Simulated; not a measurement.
The system is WO3.

```xyz
8
Lattice="5.3031 0.0000 0.0000 0.0000 5.3031 0.0000 0.0000 0.0000 3.9348" Properties=species:S:1:pos:R:3 pbc="T T T"
W     0.0000    2.6515    0.2613
W     2.6515    0.0000    3.6735
O     0.0000    2.6515    1.9910
O     2.6515    0.0000    1.9438
O     1.3258    1.3258    0.0000
O     3.9773    1.3258    0.0000
O     3.9773    3.9773    0.0000
O     1.3258    3.9773    0.0000
```

* Program: an electronic-structure code
* Task: relaxation of cell and atoms
* Functional: revPBE
* Dispersion: D3(BJ)
* Potentials or basis: built-in PAW
* Cutoff: 420 eV (not typed: the program's choice for these potentials)
* k mesh: 5 × 5 × 7
* Occupations: fermi-dirac, width 0.05 eV
* Spin: no spin polarisation

At the start: volume 13.83 Å³/atom.

Q: How do energy, volume and symmetry change on relaxing?

A: It ends after 11 steps and the volume is 14.25 Å³/atom (+3.0 %); space group P4/nmm (No. 129, to 0.05 Å).

Step by step:
```tsv
step	energy change (eV)	largest force (eV/Å)	volume (Å³)
1	0.0000	0.8555	110.66
2	-0.4080	0.1308	115.24
3	-0.4240	0.1764	113.97
4	-0.4257	0.0316	114.06
5	-0.4266	0.0306	113.91
6	-0.4266	0.0311	113.92
7	-0.4267	0.0005	113.90
8	-0.4416	0.0010	113.90
9	-0.4414	0.0029	113.97
10	-0.4414	0.0009	113.99
11	-0.4417	0.0010	113.99
```

Final structure:
```
CELL_PARAMETERS angstrom
5.32600 0.00000 0.00000
0.00000 5.32600 0.00000
0.00000 0.00000 4.01854
ATOMIC_POSITIONS crystal
W 0.00000 0.50000 0.07212
W 0.50000 0.00000 0.92788
O 0.00000 0.50000 0.50694
O 0.50000 0.00000 0.49306
O 0.25000 0.25000 0.00000
O 0.75000 0.25000 0.00000
O 0.75000 0.75000 0.00000
O 0.25000 0.75000 0.00000
```

Caveat: the plane-wave basis is chosen anew once the cell has moved, so the energies of steps on either side of that aren't comparable; the pressure holds a Pulay correction of +0.6 GPa for the finite cutoff; the PAW data sets come from PBE, with cores solved anew for the run's functional, which leaves a small shift of forces and pressure.

A run of the revPBE+D3(BJ) cell relaxation behind this (8 atoms in its input) took 19 s of wall time on 4 threads of Arm Neoverse V2, with a peak memory of 0.45 GiB. Command: `dft run input.yaml --threads 4 --pin off --max-ram 11264MiB --backend cpu --events-out ev --progress --plain --runs-dir out`. The host was shared with other jobs. The program was a development build.
